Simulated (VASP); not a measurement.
TaSe2:

```
Ta Se
1.0
     3.50985    0.00000    0.00000
    -1.75492    3.03962    0.00000
     0.00000    0.00000    6.59960
Ta Se
1 2
Direct
  0.00000 0.00000 0.00000
  0.33333 0.66667 0.24661
  0.66667 0.33333 0.75339
```

The cell is a database's computed one.

* Program: VASP 6.6.1
* Task: relaxation of cell and atoms
* Functional: revPBE
* Potentials or basis: VASP PAW PBE potentials, release 64 (Ta_pv, Se)
* Cutoff: 600 eV
* k mesh: 9 × 9 × 4
* Occupations: fermi-dirac, width 0.05 eV
* Spin: no spin polarisation

At the start: pressure 3.1 GPa; volume 23.47 Å³/atom.

Question: Where does the relaxation end?

Answer: Over 18 steps the energy falls by 25.0 meV/atom and the volume is 29.52 Å³/atom (+25.8 %); space group P-3m1 (No. 164, to 0.05 Å).

Step by step:
```
step  energy change (eV)  largest force (eV/Å)  pressure (GPa)  volume (Å³)
   1              0.0000                0.3938            3.05        70.41
   2              0.0278                0.8115           -4.11        75.06
   3             -0.0213                0.1145           -0.05        72.21
   4             -0.0213                0.1050            0.00        72.17
   5             -0.0240                0.1178            0.08        72.26
   6             -0.0285                0.1543            0.29        72.53
   7             -0.0290                0.1683            0.38        72.65
   8             -0.0311                0.1677            0.33        72.94
   9             -0.0368                0.1634            0.20        73.83
  10             -0.0464                0.1493           -0.01        75.62
  11             -0.0595                0.0870           -0.26        79.25
  12             -0.0609                0.1730           -0.17        86.71
  13             -0.0643                0.0963           -0.14        83.99
  14             -0.0677                0.0491           -0.24        84.93
  15             -0.0733                0.0669           -0.43        87.71
  16             -0.0738                0.1004           -0.47        88.56
  17             -0.0742                0.0643            0.52        88.58
  18             -0.0749                0.0088            0.08        88.57
```

Final structure:
```
Ta Se
1.0
     3.52678    0.00000    0.00000
    -1.76339    3.05428    0.00000
     0.00000    0.00000    8.22273
Ta Se
1 2
Direct
  0.00000 0.00000 0.00000
  0.33333 0.66667 0.20122
  0.66667 0.33333 0.79878
```

Caveat: the volume moved by over 15 % at a fixed basis, so the end points are rough; the PAW data sets were made with another functional, which shifts forces and pressure a little; this functional lacks dispersion, which binds the layers, so the pressure and a relaxed spacing across them are unreliable, and here the layers came unbound.

Time and hardware: the revPBE cell relaxation behind this (3 atoms in its input) took 11 min of wall time on one MPI rank of Intel Xeon Platinum 8259CL (Skylake/Cascade Lake). Command: `mpirun -np 1 vasp_std > vasp.out`. The host was shared with other jobs.
